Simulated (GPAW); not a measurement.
# AlN (F-43m) in GPAW: further runs

The runs below take AlN through equation of state, single point, G0W0 quasiparticle levels, with r2SCAN, TB-mBJ, PBE.

All numbers are computed with GPAW 26.7.0; they aren't measurements. Logs are shortened: lines on timing, memory, paths and dates and some standing lists are left out, and cuts for length are marked. The log counts tension as positive stress, the text compression.

### Step 1. Starting point

The structure is cubic, space group F-43m (No. 216). The conventional cell has a = 4.368 Å, b = 4.368 Å, c = 4.368 Å, α = 90.00°, β = 90.00°, γ = 90.00°. Al (site symmetry -43m) has 4 N at 1.89 Å as nearest neighbours. N (site symmetry -43m) has 4 Al at 1.89 Å as nearest neighbours.

Measurements of this composition are mostly on another form, of space group No. 186.

### Step 2. Equation of state, r2SCAN

Input file run.py:

```python
from ase import Atoms
from ase.eos import EquationOfState
from ase.io import Trajectory
from ase.units import GPa
from gpaw import GPAW, PW

atoms = Atoms(['Al', 'N'],
              cell=[[0.0, 2.1839935596, 2.1839935596],
                    [2.1839935596, 0.0, 2.1839935596],
                    [2.1839935596, 2.1839935596, 0.0]],
              scaled_positions=[[0.0, 0.0, 0.0],
                                [0.25, 0.25, 0.25]],
              pbc=True)

traj = Trajectory('eos.traj', 'w')
volumes, energies = [], []
for x in [0.94, 0.96, 0.98, 1.0, 1.02, 1.04, 1.06]:
    a = atoms.copy()
    a.set_cell(atoms.cell * x**(1 / 3), scale_atoms=True)
    calc = GPAW(mode=PW(800),
                xc='MGGA_X_R2SCAN+MGGA_C_R2SCAN',
                kpts={'size': (10, 10, 10), 'gamma': True},
                occupations={'name': 'fermi-dirac', 'width': 0.05},
                nbands=11,
                convergence={'density': 1e-05, 'energy': 1e-05},
                maxiter=150,
                txt=f'eos-{x:.2f}.txt')
    a.calc = calc
    energies.append(a.get_potential_energy(force_consistent=True))
    volumes.append(a.get_volume())
    p = -a.get_stress()[:3].mean() / GPa
    calc.write(f'eos-{x:.2f}.gpw')
    traj.write(a)
    print(f'{x:.2f} {volumes[-1]:10.4f} A^3 {energies[-1]:14.6f} eV {p:9.3f} GPa', flush=True)

v0, e0, B = EquationOfState(volumes, energies, eos='birchmurnaghan').fit()
print(f'V0 = {v0:.4f} A^3, E0 = {e0:.6f} eV, B0 = {B / GPa:.2f} GPa')
```

Potentials or basis: GPAW PAW data sets (gpaw-data 1.2.1), pw.

Launch:

```bash
OMP_NUM_THREADS=1 python run.py
```

Log:

```text
__  _  _
 | _ |_)|_||  |
 |__||  | ||/\| - 26.7.0

Input parameters:
  mode=PW(ecut=800.0),
  convergence={'density': 1e-05, 'energy': 1e-05},
  kpts=MonkhorstPack(size=(10, 10, 10), gamma=True),
  maxiter=150,
  nbands=11,
  occupations=Occupations(name='fermi-dirac', width=0.05),
  xc=XC(name='MGGA_X_R2SCAN+MGGA_C_R2SCAN')

Diagonalizing LCAO Hamiltonian
Converting LCAO to pw mode

          N
       Al

Atoms  # Å, Bohr magnetons
|   | symbol |        x |        y |        z |    initial magnetic moments |
|---|--------|----------|----------|----------|-----------------------------|
| 0 |     Al | 0.000000 | 0.000000 | 0.000000 | ( 0.0000,  0.0000,  0.0000) |
| 1 |      N | 1.069705 | 1.069705 | 1.069705 | ( 0.0000,  0.0000,  0.0000) |

Unit cell  # Å
| periodic |        x |        y |        z |  lengths |    angles |
|----------|----------|----------|----------|----------|-----------|
|      yes | 0.000000 | 2.139410 | 2.139410 | 3.025582 | 60.000000 |
|      yes | 2.139410 | 0.000000 | 2.139410 | 3.025582 | 60.000000 |
|      yes | 2.139410 | 2.139410 | 0.000000 | 3.025582 | 60.000000 |

Number of symmetries: 24
Symmetry operations  # r_c * U_cc + t_c -> r_c
|    | kind |            matrix            |
|----|------|------------------------------|
|  0 |  E   |  1, 0, 0,  0, 1, 0,  0, 0, 1 |
|  1 |  σ   |  1, 0, 0,  0, 0, 1,  0, 1, 0 |
|  2 |  σ   |  1, 0,-1,  0, 1,-1,  0, 0,-1 |
|  3 |  C3  |  1, 0,-1,  0, 0,-1,  0, 1,-1 |
|  4 |  C3  |  1,-1, 0,  0,-1, 1,  0,-1, 0 |
|  5 |  σ   |  1,-1, 0,  0,-1, 0,  0,-1, 1 |
|  6 |  σ   |  0, 1, 0,  1, 0, 0,  0, 0, 1 |
|  7 |  C3  |  0, 1, 0,  0, 0, 1,  1, 0, 0 |
|  8 |  C2  |  0, 1,-1,  1, 0,-1,  0, 0,-1 |
|  9 |  S4  |  0, 1,-1,  0, 0,-1,  1, 0,-1 |
| 10 |  C3  |  0, 0, 1,  1, 0, 0,  0, 1, 0 |
| 11 |  σ   |  0, 0, 1,  0, 1, 0,  1, 0, 0 |
| 12 |  S4  |  0, 0,-1,  1, 0,-1,  0, 1,-1 |
| 13 |  C3  |  0, 0,-1,  0, 1,-1,  1, 0,-1 |
| 14 |  S4  |  0,-1, 1,  1,-1, 0,  0,-1, 0 |
| 15 |  C2  |  0,-1, 1,  0,-1, 0,  1,-1, 0 |
| 16 |  C3  |  0,-1, 0,  1,-1, 0,  0,-1, 1 |
| 17 |  S4  |  0,-1, 0,  0,-1, 1,  1,-1, 0 |
| 18 |  S4  | -1, 1, 0, -1, 0, 1, -1, 0, 0 |
| 19 |  C3  | -1, 1, 0, -1, 0, 0, -1, 0, 1 |
| 20 |  C3  | -1, 0, 1, -1, 1, 0, -1, 0, 0 |
| 21 |  S4  | -1, 0, 1, -1, 0, 0, -1, 1, 0 |
| 22 |  σ   | -1, 0, 0, -1, 1, 0, -1, 0, 1 |
| 23 |  C2  | -1, 0, 0, -1, 0, 1, -1, 1, 0 |

BZ-sampling:
  Number of BZ points: 1000
  Number of IBZ points: 47

  Monkhorst-Pack size: [10, 10, 10]
  Monkhorst-Pack shift: [0.05, 0.05, 0.05]

K-points  # in reciprocal-cell coordinates
|     |                                coordinates |     weight |
|-----|--------------------------------------------|------------|
|   0 | (  0.00000000,   0.00000000,   0.00000000) | 0.00100000 |
|   1 | (  0.10000000,   0.10000000,   0.00000000) | 0.00600000 |
|   2 | (  0.10000000,   0.10000000,   0.10000000) | 0.00800000 |
|   3 | (  0.20000000,   0.10000000,   0.10000000) | 0.01200000 |
|   4 | (  0.20000000,   0.20000000,   0.00000000) | 0.00600000 |
|   5 | (  0.20000000,   0.20000000,   0.10000000) | 0.02400000 |
|   6 | (  0.20000000,   0.20000000,   0.20000000) | 0.00800000 |
|   7 | (  0.30000000,   0.20000000,   0.10000000) | 0.02400000 |
|   8 | (  0.30000000,   0.20000000,   0.20000000) | 0.02400000 |
|   9 | (  0.30000000,   0.30000000,   0.00000000) | 0.00600000 |
| ... |                                            |            |
|  46 | (  0.50000000,   0.50000000,   0.50000000) | 0.00400000 |

Plane wave coefficients: 1020
Cutoff: 800.0 eV

Spin-components: 1 (collinear spins)
Bands:           11
Projectors:      10
Spin-degeneracy: 2
Datatype:        complex128

Parallelization:
  kpt:    1
  domain: 1
  band:   1

Density:
  Valence electrons: 8.0
  Components: 1
  Grid points: [20 20 20]
  Charge: 0.0  # |e|

Potential:
  Grid points: [20 20 20]

species:
  Al:
    name:    Aluminium
    Z:       13.0
    valence: 3
    core:    10
    charge:  0.0  # [|e|]
    compensation charges:
      type: gauss
      rc: 0.34  # [Å]
      lmax: 2
    cutoffs:
      filter: 1.91  # [Å]
      core: 2.36  # [Å]
    projectors
    | kind |    occ | energy [eV] | rcut [Å] |
    |------|--------|-------------|----------|
    |   3s |  2.000 |      -7.753 |    1.085 |
    |   3p |  1.000 |      -2.712 |    1.085 |
    |    s |        |      19.459 |    1.085 |
    |    p |        |      24.499 |    1.085 |
    |    d |        |       0.000 |    1.085 |

    Using partial waves for Al as LCAO basis

  N:
    name:    Nitrogen
    Z:       7.0
    valence: 5
    core:    2
    charge:  0.0  # [|e|]
    compensation charges:
      type: gauss
      rc: 0.18  # [Å]
      lmax: 2
    cutoffs:
      filter: 1.11  # [Å]
      core: 0.96  # [Å]
    projectors
    | kind |    occ | energy [eV] | rcut [Å] |
    |------|--------|-------------|----------|
    |   2s |  2.000 |     -18.583 |    0.603 |
    |   2p |  3.000 |      -7.089 |    0.529 |
    |    s |        |       8.629 |    0.603 |
    |    p |        |      20.123 |    0.529 |
    |    d |        |       0.000 |    0.577 |

    Using partial waves for N as LCAO basis

Reference energy: -8085.144769  # eV

eigensolver:
  PPCG
  Converge bands: occupied
  niter=2

density mixing:
  MSR1-Mixer
  Pratt-step length: 0.05
  Maximum mixing coefficient: 0.75
  Old densities: 10
  SVD Regularization: 0.005
  Good broyden scale: 1.0
  Trust region scale: 1.0
  Backstep threshold: 4.0
  History deletion threshold: 6.0
  Fourier metric: weight=20.0, sigma=0.015

occupation numbers:
  Fermi-Dirac:
    width: 0.0500  # eV

poisson solver:
  ecut: 6400.0  # eV

xc functional:
  name: MGGA_X_R2SCAN+MGGA_C_R2SCAN with 2 nearest neighbor stencil

convergence criteria:
- Maximum integral of absolute [dens]ity change: 1e-05 electrons / valence electron
- Maximum [total energy] change in last 3 cyles: 1e-05 eV / valence electron
- Maximum integral of absolute [eigenst]ate change: 4e-08 eV^2 / valence electron
maximum number of iterations: 150

SCF iterations
|iter     | |      energy | eigst |  dens |
|---------|-|-------------|-------|-------|
|iter:   1| |  -23.069457 | -0.22 |       |
|iter:   2| |  -20.270255 | -1.45 | -0.56 |
|iter:   3| |  -18.871596 | -0.73 | -0.60 |
|iter:   4| |  -18.963387 | -2.67 | -1.23 |
|iter:   5| |  -18.972378 | -2.86 | -1.52 |
|iter:   6| |  -18.972266 | -4.66 | -2.59 |
|iter:   7| |  -18.972276 | -5.99 | -3.19 |
|iter:   8| |  -18.972276c| -7.59c| -4.01 |
|iter:   9| |  -18.972276c| -7.83c| -4.98 |
|iter:  10| |  -18.972276c| -9.19c| -5.79c|

Converged in 10 steps
Energy contributions relative to reference atoms: (reference = -8085.144769)

Energy contributions:
  Kinetic:          21.233590
  Coulomb:         -17.231099
  Zero:              0.041182
  External:          0.000000
  Xc:              -23.015949
  Entropy:          -0.000000
  Spinorbit:         0.000000
  ----------------------------
  Free energy:     -18.972276
  Extrapolated:    -18.972276

dipole moment: (-8.414499, -8.414499, -8.414499)  # |e|*Ang

Fermi level: 7.296
Eigenvalues  # (at kpt = [0.000, 0.000, 0.000])
| band index |      eig [eV] | occ [0-2] |
|------------|---------------|-----------|
|          0 |        -9.809 |     2.000 |
|          1 |         6.310 |     2.000 |
|          2 |         6.310 |     2.000 |
|          3 |         6.310 |     2.000 |
|          4 |        11.852 |     0.000 |
|          5 |        20.529 |     0.000 |
|          6 |        20.529 |     0.000 |
|          7 |        20.529 |     0.000 |
|          8 |        25.456 |     0.000 |
|          9 |        25.469 |     0.000 |
|         10 |        27.358 |     0.000 |

Gap: 4.038 eV
Transition (v -> c):
  (s=0, k=0, n=3, [0.00, 0.00, 0.00]) -> (s=0, k=41, n=4, [0.50, 0.50, 0.00])
Direct/indirect transitions are different
Direct gap: 5.542 eV
Transition at: (s=0, k=0, n=3, [0.00, 0.00, 0.00])

Stress tensor  # eV/Ang^3
|         x |         y |         z |
|-----------|-----------|-----------|
| -0.099995 |  0.000000 | -0.000000 |
|  0.000000 | -0.099995 |  0.000000 |
| -0.000000 |  0.000000 | -0.099995 |

# Writing to eos-0.94.gpw (mode='')
```

It took 3.5 min on 1 thread of Arm Neoverse V2, shared host; peak memory 0.45 GiB.

What came out:

```
Equilibrium volume : 10.49 Å³/atom (rough: see the caveat)
Bulk modulus       : 209 GPa (rough)
```

Energy against volume, from the lowest point:
```csv
volume (Å³/atom),energy (meV/atom)
9.792,34.14
10.001,16.16
10.209,5.00
10.417,0.00
10.626,0.71
10.834,6.47
11.042,16.80
```

Caveat: the PAW data sets were made with another functional, which shifts forces and pressure a little.

### Step 3. Single point, TB-mBJ

Input file run.py:

```python
from ase import Atoms
from ase.dft.bandgap import bandgap
from ase.io import write
from gpaw import GPAW, PW

atoms = Atoms(['Al', 'N'],
              cell=[[0.0, 2.1839935596, 2.1839935596],
                    [2.1839935596, 0.0, 2.1839935596],
                    [2.1839935596, 2.1839935596, 0.0]],
              scaled_positions=[[0.0, 0.0, 0.0],
                                [0.25, 0.25, 0.25]],
              pbc=True)

calc = GPAW(mode=PW(800),
            xc='TB09',
            kpts={'size': (10, 10, 10), 'gamma': True},
            occupations={'name': 'fermi-dirac', 'width': 0.05},
            nbands=11,
            convergence={'density': 1e-05, 'energy': 1e-05},
            eigensolver='cg',
            maxiter=150,
            txt='gpaw.txt')
atoms.calc = calc
energy = atoms.get_potential_energy()
calc.write('gs.gpw')
write('result.traj', atoms)
print('Fermi level:', round(calc.get_fermi_level(), 4), 'eV')
print(f'Gap: {bandgap(calc)[0]:.4f} eV, direct: {bandgap(calc, direct=True)[0]:.4f} eV')
```

Potentials or basis: GPAW PAW data sets for LDA (gpaw-data 1.2.1), pw.

Launch:

```bash
OMP_NUM_THREADS=1 python run.py
```

Run time: 45 s. Hardware: 1 thread of Arm Neoverse V2, shared host; peak memory 0.2 GiB.

Results (log left out):

* Band gap on the k mesh: 4.97 eV, indirect (least direct gap 5.72 eV)

Levels at points of the mesh, in eV from the valence-band top:
| k point | band 1 | band 2 | band 3 | band 4 | band 5 | band 6 | band 7 |
| --- | --- | --- | --- | --- | --- | --- | --- |
| (0.00, 0.00, 0.00) | -15.32 | 0.00 | 0.00 | 0.00 | 5.72 | 14.05 | 14.05 |
| (0.50, 0.50, 0.00) | -13.04 | -4.47 | -1.61 | -1.61 | 4.97 | 10.03 | 15.98 |
| (0.50, 0.50, 0.50) | -13.59 | -5.26 | -0.44 | -0.44 | 8.89 | 11.66 | 12.59 |

Caveat: a model potential gives levels but no total energy; the PAW data sets were made with another functional, which shifts forces and pressure a little. A k mesh can miss the band edges.

(Part 1 of 2 ends here.)
